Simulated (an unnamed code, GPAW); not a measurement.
# ZnCdSe₂ with PBE in single-zeta orbitals from a Python script

These are simulated results from GPAW 26.7.0, not measurements. The cell began as a database structure and was relaxed with r2SCAN in plane waves (unnamed code). It may be hypothetical. All runs are without spin polarisation.

Space group P-4m2 (No. 115), tetragonal; a = 4.150 Å, c = 5.957 Å in the conventional setting, 25.65 Å³ an atom. Zn is surrounded by 4 Se at 2.47 Å; Cd is surrounded by 4 Se at 2.64 Å; Se is surrounded by 2 Zn at 2.47 Å and 2 Cd at 2.64 Å.

The basis is minimal: single zeta, one radial function for each shell that the log's basis lists. It describes the filled bands fairly and the empty ones poorly.

The script, run.py:

```python
import json
from ase import Atoms
from gpaw import GPAW, PW, FermiDirac

atoms = Atoms(['Zn', 'Cd', 'Se', 'Se'],
              cell=[[4.14984344, 0.0, 0.0], [0.0, 4.14984344, 0.0], [0.0, 0.0, 5.95691823]],
              scaled_positions=[[0.5, 0.5, 0.5], [0.0, 0.0, 0.0], [0.0, 0.5, 0.726218972], [0.5, 0.0, 0.273781028]],
              pbc=True)
calc = GPAW(mode='lcao', basis='sz(dzp)', h=0.2, xc='PBE', kpts={'size': (4, 4, 4), 'gamma': True},
            occupations=FermiDirac(0.02), maxiter=100, legacy_gpaw=True, txt='gpaw.txt')
atoms.calc = calc
res = {'energy': atoms.get_potential_energy(force_consistent=True)}
res['electrons'] = calc.get_number_of_electrons()
res['k'] = calc.get_ibz_k_points().tolist()
res['levels'] = [calc.get_eigenvalues(kpt=i).tolist() for i in range(len(res['k']))]
points = [[0.0, 0.0, 0.0], [0.0, 0.5, 0.0], [0.5, 0.5, 0.0], [0.0, 0.0, 0.5], [0.0, 0.5, 0.5], [0.5, 0.5, 0.5]]
bands = calc.fixed_density(kpts=points, symmetry='off', txt='bands.txt')
res['points'] = [bands.get_eigenvalues(kpt=i).tolist() for i in range(len(points))]
json.dump(res, open('results.json', 'w'))
print('free energy (eV):', round(res['energy'], 5))
```

Command: `python run.py`.

The log gpaw.txt, trimmed of paths, versions and times, then the last line on the terminal. An iter line gives the energy in eV and the logarithms of the changes of orbitals (plane waves alone) and density (c: converged):

```
___ ___ ___ _ _ _
 |   |   |_  | | | |

 | | | | | . | | | |

 |__ |  _|___|_____|  26.7.0
 |___|_|

Input parameters:
  basis: sz(dzp)
  h: 0.2
  kpts: {gamma: True,
         size: (4, 4, 4)}
  maxiter: 100
  mode: lcao
  occupations: {fixmagmom: False,
                name: fermi-dirac,
                width: 0.02}
  xc: PBE

System changes: positions, numbers, cell, pbc, initial_charges, initial_magmoms

Initialize ...

species:
  Zn:
    name:    Zinc
    Z:       30.0
    valence: 12
    core:    18
    charge:  0.0  # [|e|]
    compensation charges:
      type: gauss
      rc: 0.37  # [Å]
      lmax: 2
    cutoffs:
      filter: 2.14  # [Å]
      core: 2.28  # [Å]
    projectors
    | kind |    occ | energy [eV] | rcut [Å] |

    |------|--------|-------------|----------|

    |   4s |  2.000 |      -5.977 |    1.286 |

    |   4p |  0.000 |      -1.117 |    1.270 |

    |   3d | 10.000 |     -10.142 |    1.180 |

    |    s |        |      21.234 |    1.286 |

    |    p |        |      26.095 |    1.270 |

    |    d |        |      17.070 |    1.180 |

    LCAO basis set for Zn:
      Name: sz(dzp)
      Number of radial functions: 3
      Number of spherical harmonics: 9
        l=0, rc=8.1562 Bohr: 4s-sz confined orbital
        l=1, rc=12.4062 Bohr: 4p-sz confined orbital
        l=2, rc=4.3594 Bohr: 3d-sz confined orbital
      Number of RI-basis functions 0

  Cd:
    name:    Cadmium
    Z:       48.0
    valence: 12
    core:    36
    charge:  0.0  # [|e|]
    compensation charges:
      type: gauss
      rc: 0.38  # [Å]
      lmax: 2
    cutoffs:
      filter: 2.12  # [Å]
      core: 2.62  # [Å]
    projectors
    | kind |    occ | energy [eV] | rcut [Å] |

    |------|--------|-------------|----------|

    |   5s |  2.000 |      -5.655 |    1.191 |

    |   5p |  0.000 |      -1.186 |    1.228 |

    |   4d | 10.000 |     -11.739 |    1.164 |

    |    s |        |      21.556 |    1.191 |

    |    p |        |      26.026 |    1.228 |

    |    d |        |      15.473 |    1.164 |

    LCAO basis set for Cd:
      Name: sz(dzp)
      Number of radial functions: 3
      Number of spherical harmonics: 9
        l=0, rc=8.5781 Bohr: 5s-sz confined orbital
        l=1, rc=12.6406 Bohr: 5p-sz confined orbital
        l=2, rc=4.9062 Bohr: 4d-sz confined orbital
      Number of RI-basis functions 0

  Se:
    name:    Selenium
    Z:       34.0
    valence: 6
    core:    28
    charge:  0.0  # [|e|]
    compensation charges:
      type: gauss
      rc: 0.27  # [Å]
      lmax: 2
    cutoffs:
      filter: 1.77  # [Å]
      core: 2.67  # [Å]
    projectors
    | kind |    occ | energy [eV] | rcut [Å] |

    |------|--------|-------------|----------|

    |   4s |  2.000 |     -17.277 |    0.847 |

    |   4p |  4.000 |      -6.512 |    1.005 |

    |    s |        |       9.935 |    0.847 |

    |    p |        |      20.699 |    1.005 |

    |    d |        |       0.000 |    0.847 |

    LCAO basis set for Se:
      Name: sz(dzp)
      Number of radial functions: 2
      Number of spherical harmonics: 4
        l=0, rc=5.7344 Bohr: 4s-sz confined orbital
        l=1, rc=7.2656 Bohr: 4p-sz confined orbital
      Number of RI-basis functions 0

Reference energy: -333241.509251  # eV

Spin-paired calculation

Convergence criteria:
 Maximum [total energy] change in last 3 cyles: 0.0005 eV / valence electron
 Maximum integral of absolute [dens]ity change: 0.0001 electrons / valence electron
 Maximum integral of absolute [eigenst]ate change: 4e-08 eV^2 / valence electron
 Maximum number of scf [iter]ations: 100
 (Square brackets indicate name in SCF output, whereas a 'c' in
 the SCF output indicates the quantity has converged.)

Symmetries present (total): 8

  ( 1  0  0)  ( 1  0  0)  ( 0  1  0)  ( 0  1  0)  ( 0 -1  0)  ( 0 -1  0)
  ( 0  1  0)  ( 0 -1  0)  ( 1  0  0)  (-1  0  0)  ( 1  0  0)  (-1  0  0)
  ( 0  0  1)  ( 0  0  1)  ( 0  0 -1)  ( 0  0 -1)  ( 0  0 -1)  ( 0  0 -1)

  (-1  0  0)  (-1  0  0)
  ( 0  1  0)  ( 0 -1  0)
  ( 0  0  1)  ( 0  0  1)

64 k-points: 4 x 4 x 4 Monkhorst-Pack grid + [1/8,1/8,1/8]
18 k-points in the irreducible part of the Brillouin zone
       k-points in crystal coordinates                weights
   0:     0.00000000    0.00000000    0.00000000          1/64
   1:     0.00000000    0.00000000    0.25000000          2/64
   2:     0.00000000    0.00000000    0.50000000          1/64
   3:     0.25000000    0.00000000    0.00000000          4/64
   4:     0.25000000    0.00000000    0.25000000          8/64
   5:     0.25000000    0.00000000    0.50000000          4/64
   6:     0.25000000    0.25000000    0.00000000          4/64
   7:     0.25000000    0.25000000    0.25000000          8/64
   8:     0.25000000    0.25000000    0.50000000          4/64
   9:     0.50000000    0.00000000    0.00000000          2/64
          ...
  17:     0.50000000    0.50000000    0.50000000          1/64

Wave functions: LCAO
  Diagonalizer: Serial LAPACK
  Atomic Correction: dense with blas
  Data-type: complex

Occupation numbers: Fermi-Dirac:
  width: 0.0200  # eV

Eigensolver
   LCAO using direct dense diagonalizer

Densities:
  Coarse grid: 20*20*28 grid
  Fine grid: 40*40*56 grid
  Total Charge: 0.000000

Density mixing:
  Method: separate
  Backend: msr1
  Linear mixing parameter: 0.05
  old densities: 10
  Width of damping distribution: 1.1
  Damping of long wavelength oscillations: 20

Hamiltonian:
  XC and Coulomb potentials evaluated on a 40*40*56 grid
  Using the PBE Exchange-Correlation functional
  Interpolation: tri-quintic (5. degree polynomial)
  Poisson solver: FastPoissonSolver using
    Stencil: 6*3+1=19 point O(h^6) finite-difference Laplacian
    FFT axes: [np.int64(0), np.int64(1), np.int64(2)]
    FST axes: []

XC parameters: PBE with 2 nearest neighbor stencil

Total number of cores used: 1

Number of atoms: 4
Number of atomic orbitals: 26
Number of bands in calculation: 26
Number of valence electrons: 36
Bands to converge: occupied

... initialized

Initializing position-dependent things.

Density initialized from atomic densities
    .---------.
   /|         |

  / |         |

 * Se         |

 |  |         |

 |  |   Zn    |

 |  |         |

 |  .---------.
 | /  Se     /
 |/         /
 Cd--------*
Positions:
   0 Zn     2.074922    2.074922    2.978459    ( 0.0000,  0.0000,  0.0000)
   1 Cd     0.000000    0.000000    0.000000    ( 0.0000,  0.0000,  0.0000)
   2 Se     0.000000    2.074922    4.326027    ( 0.0000,  0.0000,  0.0000)
   3 Se     2.074922    0.000000    1.630891    ( 0.0000,  0.0000,  0.0000)

Unit cell:
           periodic     x           y           z      points  spacing
  1. axis:    yes    4.149843    0.000000    0.000000    20     0.2075
  2. axis:    yes    0.000000    4.149843    0.000000    20     0.2075
  3. axis:    yes    0.000000    0.000000    5.956918    28     0.2127

  Lengths:   4.149843   4.149843   5.956918
  Angles:   90.000000  90.000000  90.000000

Effective grid spacing dv^(1/3) = 0.2092

iter:   1    -9.244405        c
iter:   2    -9.220502        c -1.29
iter:   3    -9.086513        c -1.32
iter:   4    -9.083004        c -2.15
iter:   5    -9.082681c       c -2.86
iter:   6    -9.082665c       c -3.70
iter:   7    -9.082663c       c -4.24c

Converged after 7 iterations.

Energy contributions relative to reference atoms: (reference = -333241.509251)

Kinetic:        +67.516968
Potential:      -58.568054
External:        +0.000000
XC:             -18.274090
Entropy (-ST):   -0.000000
Local:           +0.242513
SIC:             +0.000000
--------------------------
Free energy:     -9.082663
Extrapolated:    -9.082663

Showing only first 2 kpts
 Kpt  Band  Eigenvalues  Occupancy
  0    16      3.72469    2.00000
  0    17      3.72469    2.00000
  0    18      4.50978    0.00000
  0    19      7.75074    0.00000

  1    16      3.37542    2.00000
  1    17      3.37542    2.00000
  1    18      5.88283    0.00000
  1    19      7.87090    0.00000

Fermi level: 4.12511

Gap: 0.785 eV
Transition (v -> c):
  (s=0, k=0, n=17, [0.00, 0.00, 0.00]) -> (s=0, k=0, n=18, [0.00, 0.00, 0.00])
No difference between direct/indirect transitions

free energy (eV): -9.08266
```

The gap in the log is over the mesh alone; results.json adds the listed points. PBE in single-zeta orbitals gives a gap of 0.79 eV. On the same cell, plane-wave PBE (unnamed code, 6×6×4 k points and the special points) gives a gap of 0.79 eV and r2SCAN a gap of 1.30 eV; on shared hosts these took about 12 and 29 core-seconds on the 4-atom cell. Semilocal gaps usually lie below measured ones.

Spin-orbit coupling is left out.
